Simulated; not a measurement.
VS2:

```
V S
1.0
     3.26967    0.00000    0.00000
    -1.63483    2.83161    0.00000
     0.00000    0.00000    5.93307
V S
1 2
Cartesian
  0.0000 0.0000 0.0000
  0.0000 1.8877 1.4202
  1.6348 0.9439 4.5128
```

The cell is a database's computed one.

* Program: an electronic-structure code
* Task: relaxation of cell and atoms
* Functional: PBE
* Potentials or basis: built-in PAW
* Cutoff: 420 eV (not typed: the program's choice for these potentials)
* k mesh: 9 × 9 × 5
* Occupations: fermi-dirac, width 0.05 eV
* Spin: collinear spin, ferromagnetic start
* Starting moments: [2.0, 0.0, 0.0] μB

At the start: volume 18.31 Å³/atom.

Question: How do energy, volume and symmetry change on relaxing?

Answer: It ends after 12 steps and the volume is 19.90 Å³/atom (+8.7 %); space group P-3m1 (No. 164, to 0.05 Å); moment 0.52 μB per cell.

The path:
| step | energy change (eV) | largest force (eV/Å) | volume (Å³) |
| --- | --- | --- | --- |
| 1 | 0.0000 | 0.1593 | 54.93 |
| 2 | -0.0263 | 0.2866 | 53.39 |
| 3 | -0.0381 | 0.0441 | 54.91 |
| 4 | -0.0420 | 0.0715 | 56.26 |
| 5 | -0.0428 | 0.0340 | 57.00 |
| 6 | -0.0430 | 0.0005 | 57.29 |
| 7 | -0.0452 | 0.0003 | 57.29 |
| 8 | -0.0460 | 0.0092 | 58.19 |
| 9 | -0.0461 | 0.0012 | 58.50 |
| 10 | -0.0463 | 0.0019 | 59.05 |
| 11 | -0.0462 | 0.0037 | 59.70 |
| 12 | -0.0468 | 0.0034 | 59.70 |

Final structure:
```xyz
3
Lattice="3.1897 0.0000 0.0000 -1.5948 2.7623 0.0000 0.0000 0.0000 6.7761" Properties=species:S:1:pos:R:3 pbc="T T T"
V     0.0000    0.0000    0.0000
S     0.0000    1.8416    1.4665
S     1.5948    0.9208    5.3096
```

Caveat: the plane-wave basis is chosen anew once the cell has moved, so the energies of steps on either side of that aren't comparable; this functional lacks dispersion, which binds the layers, so the pressure and a relaxed spacing across them are unreliable.

The PBE cell relaxation behind this (3 atoms in its input) took 35 s of wall time on 2 threads of Intel Xeon Platinum 8175M (Skylake/Cascade Lake), with a peak memory of 0.44 GiB. Command: `dft run input.yaml --threads 2 --pin off --max-ram 5632MiB --backend cpu --events-out ev --progress --plain --runs-dir out`. The host was shared, and the program was a development build.
